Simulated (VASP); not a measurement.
# TlCl (Fm-3m) in VASP: notebook

One crystal, TlCl, is run at these levels: PW91, r2SCAN; tasks: band structure.

All numbers are computed with VASP 6.6.1; they aren't measurements. Logs are shortened: lines on timing, memory, paths and dates and some standing lists are left out, and cuts for length are marked.

## Step 1: The structure

The structure is cubic, space group Fm-3m (No. 225). The conventional cell has a = 6.439 Å, b = 6.439 Å, c = 6.439 Å, α = 90.00°, β = 90.00°, γ = 90.00°. Tl (site symmetry m-3m) is surrounded by 6 Cl at 3.22 Å. Cl (site symmetry m-3m) has 6 Tl at 3.22 Å as nearest neighbours.

The cell comes from a database or a generator and needn't be the stable form of this composition.

## Step 2: Band structure, PW91

INCAR

```
SYSTEM = TlCl
PREC = Accurate
ENCUT = 520
EDIFF = 1E-6
ISMEAR = -1
SIGMA = 0.05
LREAL = .False.
LASPH = .True.
NELM = 100
ALGO = Normal
ISIF = 2
LWAVE = .False.
LCHARG = .False.
GGA = 91
NBANDS = 17
```

KPOINTS

```
regular mesh
0
Gamma
  7 7 7
  0 0 0
```

POSCAR

```
TlCl
1.0
    0.0000000000      3.2195507644      3.2195507644
    3.2195507644      0.0000000000      3.2195507644
    3.2195507644      3.2195507644      0.0000000000
Tl Cl
1 1
Direct
    0.0000000000      0.0000000000      0.0000000000
    0.5000000000      0.5000000000      0.5000000000
```

KPOINTS_OPT

```
path GXWKGLUWLK,UX
20
line-mode
reciprocal
 0.0000000000  0.0000000000  0.0000000000  G
 0.5000000000  0.0000000000  0.5000000000  X

 0.5000000000  0.0000000000  0.5000000000  X
 0.5000000000  0.2500000000  0.7500000000  W

 0.5000000000  0.2500000000  0.7500000000  W
 0.3750000000  0.3750000000  0.7500000000  K

 0.3750000000  0.3750000000  0.7500000000  K
 0.0000000000  0.0000000000  0.0000000000  G

 0.0000000000  0.0000000000  0.0000000000  G
 0.5000000000  0.5000000000  0.5000000000  L

 0.5000000000  0.5000000000  0.5000000000  L
 0.6250000000  0.2500000000  0.6250000000  U

 0.6250000000  0.2500000000  0.6250000000  U
 0.5000000000  0.2500000000  0.7500000000  W

 0.5000000000  0.2500000000  0.7500000000  W
 0.5000000000  0.5000000000  0.5000000000  L

 0.5000000000  0.5000000000  0.5000000000  L
 0.3750000000  0.3750000000  0.7500000000  K

 0.6250000000  0.2500000000  0.6250000000  U
 0.5000000000  0.0000000000  0.5000000000  X
```

Potentials or basis: VASP PAW PBE potentials, release 64 (Tl_d, Cl).

Launch:

```sh
$ cat potpaw_PBE.64/Tl_d/POTCAR potpaw_PBE.64/Cl/POTCAR > POTCAR
$ mpirun -np 1 vasp_std > vasp.out
```

OUTCAR:

```text
SYSTEM = TlCl
   PREC = Accurate
   ENCUT = 520
   EDIFF = 1E-6
   ISMEAR = -1
   LREAL = .False.
   LASPH = .True.
   NELM = 100
   ISIF = 2
   GGA = 91

 ion  position               nearest neighbor table
   1  0.000  0.000  0.000-   2 3.22   2 3.22   2 3.22   2 3.22   2 3.22   2 3.22
   2  0.500  0.500  0.500-   1 3.22   1 3.22   1 3.22   1 3.22   1 3.22   1 3.22

  LATTYP: Found a face centered cubic cell.
 ALAT       =     6.4391015288

  Lattice vectors:

 A1 = (   0.0000000000,   3.2195507644,   3.2195507644)
 A2 = (   3.2195507644,   0.0000000000,   3.2195507644)
 A3 = (   3.2195507644,   3.2195507644,   0.0000000000)

Analysis of symmetry for initial positions (statically):
=====================================================================
 Subroutine PRICEL returns:
 Original cell was already a primitive cell.

 Routine SETGRP: Setting up the symmetry group for a
 face centered cubic supercell.

 Subroutine GETGRP returns: Found 48 space group operations
 (whereof 48 operations were pure point group operations)
 out of a pool of 48 trial point group operations.

The static configuration has the point symmetry O_h .

Analysis of symmetry for dynamics (positions and initial velocities):
=====================================================================
 Subroutine PRICEL returns:
 Original cell was already a primitive cell.

 Routine SETGRP: Setting up the symmetry group for a
 face centered cubic supercell.

 Subroutine GETGRP returns: Found 48 space group operations
 (whereof 48 operations were pure point group operations)
 out of a pool of 48 trial point group operations.

The dynamic configuration has the point symmetry O_h .

 Subroutine INISYM returns: Found 48 space group operations
 (whereof 48 operations are pure point group operations),
 and found     1 'primitive' translations

----------------------------------------------------------------------------------------

                                     Primitive cell

  volume of cell :      66.7446

  direct lattice vectors                    reciprocal lattice vectors
     0.000000000  3.219550764  3.219550764    -0.155301170  0.155301170  0.155301170
     3.219550764  0.000000000  3.219550764     0.155301170 -0.155301170  0.155301170
     3.219550764  3.219550764  0.000000000     0.155301170  0.155301170 -0.155301170

  length of vectors
     4.553132356  4.553132356  4.553132356     0.268989517  0.268989517  0.268989517

  position of ions in fractional coordinates (direct lattice)
     0.000000000  0.000000000  0.000000000
     0.500000000  0.500000000  0.500000000

  ion indices of the primitive-cell ions
   primitive index   ion index
                 1           1
                 2           2

----------------------------------------------------------------------------------------

 KPOINTS: regular mesh

Automatic generation of k-mesh.
 Grid dimensions read from file:
 generate k-points for:    7    7    7

 Generating k-lattice:

  Cartesian coordinates                     Fractional coordinates (reciprocal lattice)
    -0.022185881  0.022185881  0.022185881     0.142857143  0.000000000  0.000000000
     0.022185881 -0.022185881  0.022185881     0.000000000  0.142857143  0.000000000
     0.022185881  0.022185881 -0.022185881     0.000000000  0.000000000  0.142857143

  Length of vectors
     0.038427074  0.038427074  0.038427074

  Shift w.r.t. Gamma in fractional coordinates (k-lattice)
     0.000000000  0.000000000  0.000000000

 Subroutine IBZKPT returns following result:
 ===========================================

 Found     20 irreducible k-points:

 Following reciprocal coordinates:
            Coordinates               Weight
  0.000000  0.000000  0.000000      1.000000
  0.142857  0.000000  0.000000      8.000000
  0.285714  0.000000  0.000000      8.000000
  0.428571  0.000000  0.000000      8.000000
  0.142857  0.142857  0.000000      6.000000
  0.285714  0.142857  0.000000     24.000000
[... 12 lines left out ...]
 -0.428571  0.428571  0.142857     24.000000
 -0.285714  0.428571  0.142857     24.000000
   k-points           NKPTS =     20   k-points in BZ     NKDIM =     20   number of bands    NBANDS=     17
   number of dos      NEDOS =    301   number of ions     NIONS =      2
   total plane-waves  NPLWV =  46656
   dimension x,y,z NGX =    36 NGY =   36 NGZ =   36
   dimension x,y,z NGXF=    72 NGYF=   72 NGZF=   72
   ions per type =               1   1
   NGX,Y,Z   is equivalent  to a cutoff of  13.14, 13.14, 13.14 a.u.
   NGXF,Y,Z  is equivalent  to a cutoff of  26.29, 26.29, 26.29 a.u.
 SYSTEM =  TlCl
   PREC   = accura    normal or accurate (medium, high low for compatibility)
   ISTART =      0    job   : 0-new  1-cont  2-samecut
   ICHARG =      2    charge: 1-file 2-atom 10-const
   ISPIN  =      1    spin polarized calculation?
   LNONCOLLINEAR =      F non collinear calculations
   LSORBIT =      F    spin-orbit coupling
   LASPH  =      T    aspherical Exc in radial PAW
   ENCUT  =  520.0 eV  38.22 Ry    6.18 a.u.   8.47  8.47  8.47*2*pi/ulx,y,z
   NELM   =    100;   NELMIN=  2; NELMDL= -5     # of ELM steps
   EDIFF  = 0.1E-05   stopping-criterion for ELM
   LREAL  =      F    real-space projection
   EDIFFG = 0.1E-04   stopping-criterion for IOM
   NSW    =      0    number of steps for IOM
   IBRION =     -1    ionic relax: 0-MD 1-quasi-New 2-CG
   NFREE  =      0    steps in history (QN), initial steepest desc. (CG)
   ISIF   =      2    stress and relaxation
   ISYM   =      2    0-nonsym 1-usesym 2-fastsym
   POTIM  = 0.5000    time-step for ionic-motion
   TEBEG  =    0.0;   TEEND  =   0.0 temperature during run
   PSTRESS=    0.0 pullay stress
   NELECT =      20.0000    total number of electrons
   NUPDOWN=      -1.0000    fix difference up-down
   EMIN   =  10.00;   EMAX   =-10.00  energy-range for DOS
   EFERMI =   0.00;   METHOD = LEGACY
   ISMEAR =    -1;   SIGMA  =   0.05  broadening in eV -4-tet -1-fermi 0-gaus
   EFERMI_NEDOS =   21; number of points for ismear=-14 and -15
   IALGO  =     38    algorithm
   IMIX   =      4    mixing-type and parameters
     AMIX     =   0.40;   BMIX     =  1.00
     AMIX_MAG =   1.60;   BMIX_MAG =  1.00
  volume/ion in A,a.u.               =      33.37       225.21
  Fermi-wavevector in a.u.,A,eV,Ry     =   1.095501  2.070197 16.328665  1.200123
  Thomas-Fermi vector in A             =   2.231826
   LORBIT       =      0    0 simple, 1 ext, 2 COOP (PROOUT), +10 PAW based schemes
   GGA     = 91    functional components
   LHFCALC =     F    Hartree Fock is set to
   AEXX    =    0.0000 exact exchange contribution
   IVDW    =     0    specifies the selected vdW correction
   LEPSILON=     F    determine dielectric tensor
   LRPA    =     F    only Hartree local field effects (RPA)
 non-spin polarized calculation
  energy-cutoff  :      520.00
  volume of cell :       66.74
 maximum number of plane-waves:      1823
 NGX is ok and might be reduce to    36
   NGX = 17   NGY = 17   NGZ = 17

 number of electron      20.0000001 magnetization

 Free energy of the ion-electron system (eV)
  ---------------------------------------------------
  ext. energy  EPLUGINS =         0.00000000
  ---------------------------------------------------
  free energy    TOTEN  =        -6.15484848 eV

  energy without entropy =       -6.15484848  energy(sigma->0) =       -6.15484848

 E-fermi :   2.4786     XC(G=0):  -8.2450

 val. band max:        1.4389828868   @ k =   0.4286   0.0000   0.0000
 cond. band min:       4.1407617323   @ k =   0.4286   0.0000   0.0000
 fundamental gap:      2.7017788455
 Fermi energy:         2.4785963262

 k-point     1 :       0.0000    0.0000    0.0000
  band No.  band energies     occupation
      1     -12.2546      2.00000
      2      -8.2035      2.00000
      3      -8.2035      2.00000
      4      -8.2035      2.00000
      5      -8.1816      2.00000
      6      -8.1816      2.00000
[... 9 lines left out ...]
     16      10.5119      0.00000
     17      11.3865      0.00000

 k-point     2 :       0.1429    0.0000    0.0000
  band No.  band energies     occupation
      1     -12.2242      2.00000
      2      -8.2034      2.00000
      3      -8.2005      2.00000
      4      -8.2005      2.00000
      5      -8.1847      2.00000
      6      -8.1847      2.00000
[... 9 lines left out ...]
     16      10.8952      0.00000
     17      12.6714      0.00000

 k-point     3 :       0.2857    0.0000    0.0000
  band No.  band energies     occupation
      1     -12.1542      2.00000
      2      -8.2122      2.00000
      3      -8.2122      2.00000
      4      -8.2042      2.00000
      5      -8.1730      2.00000
      6      -8.1730      2.00000
[... 9 lines left out ...]
     16      11.7696      0.00000
     17      14.2032      0.00000

 k-point     4 :       0.4286    0.0000    0.0000
  band No.  band energies     occupation
      1     -12.0963      2.00000
      2      -8.2255      2.00000
      3      -8.2255      2.00000
      4      -8.2059      2.00000
      5      -8.1595      2.00000
      6      -8.1595      2.00000
[... 9 lines left out ...]
     16      12.9897      0.00000
     17      13.4142      0.00000
[... 263 lines left out ...]
      1     -12.0967      2.00000
      2      -8.2055      2.00000
      3      -8.1956      2.00000
      4      -8.1864      2.00000
      5      -8.1578      2.00000
      6      -8.1326      2.00000
[... 9 lines left out ...]
     16      13.5429      0.00000
     17      14.2250      0.00000

 k-point    19 :      -0.4286    0.4286    0.1429
  band No.  band energies     occupation
      1     -12.1048      2.00000
      2      -8.2134      2.00000
      3      -8.1797      2.00000
      4      -8.1634      2.00000
      5      -8.1498      2.00000
      6      -8.0973      2.00000
[... 9 lines left out ...]
     16      13.9261      0.00000
     17      14.8974      0.00000

 k-point    20 :      -0.2857    0.4286    0.1429
  band No.  band energies     occupation
      1     -12.0948      2.00000
      2      -8.2004      2.00000
      3      -8.1888      2.00000
      4      -8.1805      2.00000
      5      -8.1500      2.00000
      6      -8.0987      2.00000
[... 9 lines left out ...]
     16      14.2094      0.00000
     17      14.6364      0.00000

------------------------ aborting loop because EDIFF is reached ----------------------------------------

  FORCE on cell =-STRESS in cart. coord.  units (eV):
  Direction    XX          YY          ZZ          XY          YZ          ZX
  --------------------------------------------------------------------------------------
  -------------------------------------------------------------------------------------
  Total        0.2532889      0.2532889      0.2532889     -0.0000000     -0.0000000      0.0000000
  in kB        6.0801015      6.0801015      6.0801015     -0.0000000     -0.0000000      0.0000000
  external PRESSURE =       6.0801015 kB  Pullay stress =       0.0000000 kB

 VOLUME and BASIS-vectors are now :
 -----------------------------------------------------------------------------
  energy-cutoff  :      520.00
  volume of cell :       66.74
      direct lattice vectors                 reciprocal lattice vectors
     0.000000000  3.219550764  3.219550764    -0.155301170  0.155301170  0.155301170
     3.219550764  0.000000000  3.219550764     0.155301170 -0.155301170  0.155301170
     3.219550764  3.219550764  0.000000000     0.155301170  0.155301170 -0.155301170

 POSITION                                       TOTAL-FORCE (eV/Angst)
 -----------------------------------------------------------------------------------
      0.00000      0.00000      0.00000         0.000000     -0.000000      0.000000
      3.21955      3.21955      3.21955        -0.000000      0.000000     -0.000000
 -----------------------------------------------------------------------------------
    total drift:                                0.000000      0.000000      0.000000

  FREE ENERGIE OF THE ION-ELECTRON SYSTEM (eV)
  ---------------------------------------------------
  free  energy   TOTEN  =        -6.1548484760 eV

  energy  without entropy=       -6.1548484759  energy(sigma->0) =       -6.15484848
```

Run time: 52 s. Hardware: 1 thread of Intel Xeon 6975P-C (Granite Rapids), shared host; peak memory 0.2 GiB.

Results:

```
Free energy             : -6.1548 eV
Pressure                : 0.6 GPa
Band gap on the k mesh  : 2.70 eV, direct
Band gap along the path : 2.40 eV, direct
```

Levels at the corners of the path, in eV from the valence-band top:
```csv
point,band 8,band 9,band 10,band 11,band 12,band 13
Γ,-1.84,-1.84,-1.84,6.88,6.88,6.88
X,-3.05,-2.29,-2.29,4.99,6.21,6.21
X,-3.05,-2.29,-2.29,4.99,6.21,6.21
W,-2.68,-2.68,-0.93,4.39,5.04,5.04
W,-2.68,-2.68,-0.93,4.39,5.04,5.04
K,-2.84,-2.06,-1.34,4.36,4.96,5.55
K,-2.84,-2.06,-1.34,4.36,4.96,5.55
Γ,-1.84,-1.84,-1.84,6.88,6.88,6.88
Γ,-1.84,-1.84,-1.84,6.88,6.88,6.88
L,-1.67,-1.67,0.00,2.40,4.75,4.75
L,-1.67,-1.67,0.00,2.40,4.75,4.75
U,-2.84,-2.06,-1.34,4.36,4.96,5.55
U,-2.84,-2.06,-1.34,4.36,4.96,5.55
W,-2.68,-2.68,-0.93,4.39,5.04,5.04
W,-2.68,-2.68,-0.93,4.39,5.04,5.04
L,-1.67,-1.67,0.00,2.40,4.75,4.75
L,-1.67,-1.67,0.00,2.40,4.75,4.75
K,-2.84,-2.06,-1.34,4.36,4.96,5.55
U,-2.84,-2.06,-1.34,4.36,4.96,5.55
X,-3.05,-2.29,-2.29,4.99,6.21,6.21
```

Caveat: the PAW data sets were made with another functional, which shifts forces and pressure a little; spin-orbit coupling is left out, which as a rule narrows the gap of such compounds by several tenths of an eV; the mesh misses the band edges, which the band path finds closer together.

## Step 3: Band structure, r2SCAN

Changes to INCAR since step 2:

```diff
@@ -13,3 +13,4 @@
 LCHARG = .False.
-GGA = 91
+METAGGA = R2SCAN
+LMIXTAU = .True.
 NBANDS = 17
```

KPOINTS is that of step 2.

POSCAR is that of step 2.

KPOINTS_OPT is that of step 2.

Potentials or basis: VASP PAW PBE potentials, release 64 (Tl_d, Cl).

Launch:

```sh
$ cat potpaw_PBE.64/Tl_d/POTCAR potpaw_PBE.64/Cl/POTCAR > POTCAR
$ mpirun -np 1 vasp_std > vasp.out
```

Wall time 3.6 min (1 thread of Intel Xeon 6975P-C (Granite Rapids), shared host); peak memory 0.22 GiB.

It converged, with:

| Property | Result |
| --- | --- |
| Free energy | -61.5394 eV |
| Pressure | -0.1 GPa |
| Band gap on the k mesh | 3.03 eV, direct |
| Band gap along the path | 2.73 eV, direct |

Levels at the corners of the path, in eV from the valence-band top:
| point | band 6 | band 7 | band 8 | band 9 | band 10 | band 11 | band 12 | band 13 | band 14 | band 15 |
| --- | --- | --- | --- | --- | --- | --- | --- | --- | --- | --- |
| Γ | -10.07 | -3.96 | -1.94 | -1.94 | -1.94 | 7.40 | 7.40 | 7.40 | 9.43 | 9.43 |
| X | -9.96 | -3.47 | -3.14 | -2.39 | -2.39 | 5.33 | 6.69 | 6.69 | 6.78 | 12.30 |
| X | -9.96 | -3.47 | -3.14 | -2.39 | -2.39 | 5.33 | 6.69 | 6.69 | 6.78 | 12.30 |
| W | -9.98 | -4.16 | -2.77 | -2.77 | -0.97 | 4.85 | 5.38 | 5.38 | 10.28 | 10.28 |
| W | -9.98 | -4.16 | -2.77 | -2.77 | -0.97 | 4.85 | 5.38 | 5.38 | 10.28 | 10.28 |
| K | -9.99 | -4.25 | -2.93 | -2.16 | -1.36 | 4.74 | 5.31 | 6.03 | 8.62 | 12.55 |
| K | -9.99 | -4.25 | -2.93 | -2.16 | -1.36 | 4.74 | 5.31 | 6.03 | 8.62 | 12.55 |
| Γ | -10.07 | -3.96 | -1.94 | -1.94 | -1.94 | 7.40 | 7.40 | 7.40 | 9.43 | 9.43 |
| Γ | -10.07 | -3.96 | -1.94 | -1.94 | -1.94 | 7.40 | 7.40 | 7.40 | 9.43 | 9.43 |
| L | -10.05 | -5.07 | -1.78 | -1.78 | 0.00 | 2.73 | 5.21 | 5.21 | 9.71 | 12.09 |
| L | -10.05 | -5.07 | -1.78 | -1.78 | 0.00 | 2.73 | 5.21 | 5.21 | 9.71 | 12.09 |
| U | -9.99 | -4.25 | -2.93 | -2.16 | -1.36 | 4.74 | 5.31 | 6.03 | 8.62 | 12.55 |
| U | -9.99 | -4.25 | -2.93 | -2.16 | -1.36 | 4.74 | 5.31 | 6.03 | 8.62 | 12.55 |
| W | -9.98 | -4.16 | -2.77 | -2.77 | -0.97 | 4.85 | 5.38 | 5.38 | 10.28 | 10.28 |
| W | -9.98 | -4.16 | -2.77 | -2.77 | -0.97 | 4.85 | 5.38 | 5.38 | 10.28 | 10.28 |
| L | -10.05 | -5.07 | -1.78 | -1.78 | 0.00 | 2.73 | 5.21 | 5.21 | 9.71 | 12.09 |
| L | -10.05 | -5.07 | -1.78 | -1.78 | 0.00 | 2.73 | 5.21 | 5.21 | 9.71 | 12.09 |
| K | -9.99 | -4.25 | -2.93 | -2.16 | -1.36 | 4.74 | 5.31 | 6.03 | 8.62 | 12.55 |
| U | -9.99 | -4.25 | -2.93 | -2.16 | -1.36 | 4.74 | 5.31 | 6.03 | 8.62 | 12.55 |
| X | -9.96 | -3.47 | -3.14 | -2.39 | -2.39 | 5.33 | 6.69 | 6.69 | 6.78 | 12.30 |

Caveat: the PAW data sets were made with another functional, which shifts forces and pressure a little; spin-orbit coupling is left out, which as a rule narrows the gap of such compounds by several tenths of an eV; the mesh misses the band edges, which the band path finds closer together. r2SCAN opens gaps a little over a GGA but as a rule still falls short of measured ones.
